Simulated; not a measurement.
The cell is COD entry 4124017, as deposited and not checked against the literature; nothing was relaxed.

Input and log of a run on CaGaSiH: DFT, PBE, all-electron LAPW, scalar-relativistic.

Command: `dft run input.yaml --threads 1 --pin off --max-ram 4096MiB --backend cpu --events-out ev --progress --plain --runs-dir out` The run took 27 s on 1 thread of AMD EPYC 9R45 96-Core Processor (Zen 5) (shared host), peak memory 0.56 GiB.

```yaml
crystal:
  lattice:
    - [4.0911015028, 0.0, 0.0]
    - [-2.0455507514, 3.5429978309, 0.0]
    - [0.0, 0.0, 4.7628]
  atoms:
    - { symbol: Ca, position: [0.3333333333, 0.6666666667, 0.0] }
    - { symbol: Ga, position: [0.0, 0.0, 0.5568] }
    - { symbol: Si, position: [0.6666666667, 0.3333333333, 0.4337] }
    - { symbol: H, position: [0.0, 0.0, 0.925] }
kpoints:
  mp_grid: { grid: [8, 8, 6] }
  band_path:
    path:
      - [0.0, 0.0, 0.0]
      - [0.5, 0.0, 0.0]
      - [0.3333333333, 0.3333333333, 0.0]
      - [0.0, 0.0, 0.0]
      - [0.0, 0.0, 0.5]
      - [0.5, 0.0, 0.5]
      - [0.3333333333, 0.3333333333, 0.5]
      - [0.0, 0.0, 0.5]
      - [0.5, 0.0, 0.5]
    npoints: 14
scf:
  occupations: { method: fermi_dirac, width: 0.02 }
hamiltonian:
  xc: pbe
  pseudopotentials: { kind: all_electron, lapw: { basis_error: 0.001 } }
output:
  forces: true
  stress: true
  eigenvalues: true
  populations: true
  dos: { projected: true, de: 0.2, e_range: [-14, 8] }
```

Output:

```
Ca: projections on atomic orbitals take those of the free atom 1s2 2s2 2p6 3s2 3p6 4s2, of charge +0.00 (hamiltonian.pseudopotentials.projection_atoms)
Ga: projections on atomic orbitals take those of the free atom 1s2 2s2 2p6 3s2 3p6 3d10 4s2 4p1, of charge +0.00 (hamiltonian.pseudopotentials.projection_atoms)
Si: projections on atomic orbitals take those of the free atom 1s2 2s2 2p6 3s2 3p2, of charge +0.00 (hamiltonian.pseudopotentials.projection_atoms)
H: projections on atomic orbitals take those of the free atom 1s1, of charge +0.00 (hamiltonian.pseudopotentials.projection_atoms)
LAPW: plane waves up to 9.689 Å⁻¹, error target 1.0e-3 eV per atom; small_component_spin mean_spin; H in spheres of 0.581 Å, 1 of its electrons in bands, Dirac shells []; Si in spheres of 1.172 Å, 12 of its electrons in bands, Dirac shells []; Ca in spheres of 1.172 Å, 18 of its electrons in bands, Dirac shells []; Ga in spheres of 1.172 Å, 21 of its electrons in bands, Dirac shells []
Engine: dft
Pseudopotentials: kind: all_electron
Pseudopotential: Ca, LAPW, valence charge 18, Koelling and Harmon's equation, gaussian nucleus
Pseudopotential: Ga, LAPW, valence charge 21, Koelling and Harmon's equation, gaussian nucleus
Pseudopotential: Si, LAPW, valence charge 12, Koelling and Harmon's equation, gaussian nucleus
Pseudopotential: H, LAPW, valence charge 1, Koelling and Harmon's equation, gaussian nucleus
Functional definition: PBE
  parameter kappa = 0.804
  parameter beta = 0.06672455060314922
  exchange = pbe_x(kappa = kappa, mu = beta*pi^2/3)
  correlation = pbe_c(beta = beta)
Crystal: 4 atoms, lattice volume = 69.036 Å³
Basis set: ecut = 357.67970851683265 eV, 1047 PW (Γ), exchange–correlation at level 2
Bands: 32, of which v1, the nominal top of the filled ones, is band 26 counted from 1 (25 counted from 0)
Symmetry: 6 space group operations
Space group: P3m1 (ITA 156), of the structure as read, at distance tolerance 4.1e-5 Å
k-points: 50 of 384 (time reversal used)
Non-local potential: Ca, projectors of the file, none
Non-local potential: Ga, projectors of the file, none
Non-local potential: Si, projectors of the file, none
Non-local potential: H, projectors of the file, none
Initial density: superposition of atomic densities (chi_scale 0.1, normalization cell, long waves kept (reshape's long-wave potential 0.00 eV rms))
Initial wavefunctions: plane waves of lowest kinetic energy (no species holds an atomic orbital)
Functional: x = pbe(κ = 0.804, μ = 0.2195149727645171), c = pbe(β = 0.06672455060314922)
iter 1 solved again at ethr=2.10e-3 eV; its pass at ethr=1.00e-1 eV (dr2=1.09e0 eV) is discarded
SCF iter   1: F=—  HF=-79324.350920 eV  |F-HF|=—  |Δ(HF+E_count)|=         —  Δρ=3.70e-2  dr2=1.09e0  ethr=2.10e-3  ⟨swp⟩=2.0  Hψ=10412  notcnv=0
preconditioner: auto → Resta (q_TF=auto, 2.602 Å⁻¹)  ε∞=3.2  [insulator: Δε(μ)=0.761 eV  Ē_g=15.436 eV  σ=0.020 eV  W_gap=1.00  n_scr=20 (ndim 8)  ℏωp=22.8 eV  f_vac=0.000  D(μ)=0.00/eV (n_scr^D=0)  ε∞_Penn≈3.2]
SCF iter   2: F=—  HF=-79324.041954 eV  |F-HF|=—  |Δ(HF+E_count)|=   3.09e-1  Δρ=1.88e-2  dr2=3.05e-1  ethr=2.10e-3  ⟨swp⟩=2.8  Hψ=4890  notcnv=0
SCF iter   3: F=—  HF=-79323.995545 eV  |F-HF|=—  |Δ(HF+E_count)|=   4.64e-2  Δρ=6.65e-3  dr2=3.92e-2  ethr=5.86e-4  ⟨swp⟩=3.0  Hψ=4977  notcnv=0  defer=1
SCF iter   4: F=—  HF=-79323.959988 eV  |F-HF|=—  |Δ(HF+E_count)|=   3.56e-2  Δρ=2.55e-3  dr2=5.86e-3  ethr=7.54e-5  ⟨swp⟩=3.0  Hψ=4934  notcnv=0
iter 5 solved again at ethr=3.22e-7 eV; its pass at ethr=1.13e-5 eV (dr2=1.67e-4 eV) is discarded
SCF iter   5: F=—  HF=-79323.961677 eV  |F-HF|=—  |Δ(HF+E_count)|=         —  Δρ=4.61e-4  dr2=1.68e-4  ethr=3.22e-7  ⟨swp⟩=2.0  Hψ=8318  notcnv=0
the basis was enlarged: its passes take 239.5 KiB over the memory plan, 1 of 1 planned eigensolver slots
SCF iter   6: F=—  HF=-79323.961759 eV  |F-HF|=—  |Δ(HF+E_count)|=   8.16e-5  Δρ=1.60e-4  dr2=1.88e-5  ethr=3.22e-7  ⟨swp⟩=3.0  Hψ=4790  notcnv=0
SCF iter   7: F=—  HF=-79323.961776 eV  |F-HF|=—  |Δ(HF+E_count)|=   1.71e-5  Δρ=5.18e-5  dr2=1.81e-6  ethr=3.61e-8  ⟨swp⟩=3.0  Hψ=4802  notcnv=0
SCF iter   8: F=—  HF=-79323.961777 eV  |F-HF|=—  |Δ(HF+E_count)|=   1.58e-6  Δρ=9.42e-6  dr2=1.09e-7  ethr=3.49e-9  ⟨swp⟩=3.0  Hψ=4802  notcnv=0
SCF iter   9: F=-79323.961777 eV  HF=-79323.961777 eV  |F-HF|=1.08e-9  |Δ(HF+E_count)|=   3.93e-8  Δρ=3.28e-6  dr2=8.25e-9  ethr=2.11e-10  ⟨swp⟩=3.0  Hψ=4780  notcnv=0
SCF 1 converged in 9 iterations: F = -79323.961777 eV  dr2 = 8.25e-9
NSCF: frozen V_eff on 113 k-points
SCF converged after 9 iterations
Free energy (F): -79323.961777 eV
Harris-Foulkes:  -79323.961777 eV  (|F-HF|=1.08e-9)
Internal energy: -79323.961774 eV  (E = F + TS)
E sigma→0 (E₀):  -79323.961776 eV
Entropy (-TS):   -0.000004 eV (-0.001 meV/atom)
Fermi energy:    9.220064 eV
--- Per-component energies (eV) ---
  E_band       = -4390.768247
  E_kinetic    = 80529.546542
  E_xc         = -3622.724451
  E_electrostatic = -156230.783864  (all electrons and nuclei)
  E_smearing   = -0.000004  (= −TS)
  E_closure    = 0.000000  (closes the sum)
  E_atoms      = -79308.850276  (free atoms, spherical and without spin; not in F)
  Σ components = -79323.961777   (vs F -79323.961777, Δ=0.00e0)
  Basis errors (estimates in eV, not in F): energy 3.0e-4 per atom: plane waves 2.6e-4 (1.6e-4 summed), levels above the bands 2.2e-80, relativity 2.2e-8, radial functions 3.5e-5, core shells 4.9e-11; eigenvalues (radial functions only) 2.6e-6; not estimated: angular momenta, meshes, grids; target (lapw.basis_error) 1.0e-3; muffin-tin radii H 0.581 Å, Si 1.172 Å, Ca 1.172 Å, Ga 1.172 Å
--- Forces (eV/Å), atoms counted from 1 ---
  atom   1  Ca    -0.00000000     0.00000000    -0.00330329
  atom   2  Ga    -0.00000000     0.00000000    -0.02699275
  atom   3  Si     0.00000000    -0.00000000    -0.00065931
  atom   4  H      0.00000000     0.00000000     0.03096361
  max |Σ_I F_I| component: 8.27e-6 eV/Å
--- Stress (GPa, compression-positive) ---
        0.101253       0.000000      -0.000000
        0.000000       0.101253       0.000000
       -0.000000       0.000000       0.091666
  P = ⅓ Tr σ = 0.0981 GPa (0.981 kbar)
--- Band table (eV; the first three rows and the last of 50) ---
  k-point 0: bands = ["-399.2951", "-319.6707", "-319.6600", "-319.6600", "-134.7788", "-124.6829", "-85.5279", "-85.4966", "-85.4966", "-80.7266", "-80.7266", "-80.6955", "-32.2605", "-13.3356", "-13.2220", "-13.2220", "-5.9837", "-5.9245", "-5.9245", "-5.8727", "-5.8727", "-1.5560", "4.3631", "6.8471", "8.2986", "8.2986", "10.1775", "12.0004", "12.0004", "12.5539", "12.5539", "12.7778"]
  k-point 1: bands = ["-399.2951", "-319.6707", "-319.6600", "-319.6600", "-134.7788", "-124.6829", "-85.5279", "-85.4966", "-85.4966", "-80.7266", "-80.7266", "-80.6955", "-32.2604", "-13.3400", "-13.2217", "-13.2217", "-5.9812", "-5.9247", "-5.9247", "-5.8728", "-5.8728", "-1.4345", "3.6889", "7.5305", "8.4053", "8.4053", "10.3489", "11.3568", "11.3568", "12.3871", "12.3871", "12.8334"]
  k-point 2: bands = ["-399.2951", "-319.6707", "-319.6600", "-319.6600", "-134.7788", "-124.6829", "-85.5279", "-85.4966", "-85.4966", "-80.7266", "-80.7266", "-80.6955", "-32.2603", "-13.3488", "-13.2213", "-13.2213", "-5.9762", "-5.9252", "-5.9252", "-5.8730", "-5.8730", "-1.1465", "2.7084", "8.5561", "8.6672", "8.6672", "10.6351", "10.7670", "10.7670", "11.7621", "11.7621", "12.2459"]
  k-point 49: bands = ["-399.2951", "-319.6707", "-319.6600", "-319.6600", "-134.7788", "-124.6829", "-85.5279", "-85.4966", "-85.4966", "-80.7267", "-80.7266", "-80.6955", "-32.2538", "-13.3330", "-13.2938", "-13.2669", "-5.9476", "-5.9367", "-5.9114", "-5.8769", "-5.8682", "1.3267", "2.0666", "4.2793", "5.5240", "7.1333", "10.8436", "12.3605", "12.7929", "12.9010", "13.3987", "13.6234"]
--- Löwdin populations: 4 sites ---
  site symbol       q [e]
     0     Ca     18.2659
     1     Ga     31.4973
     2     Si     14.6630
     3      H      1.2932
  spilling = 0.004251 (of n_electrons = 66.000000)
```
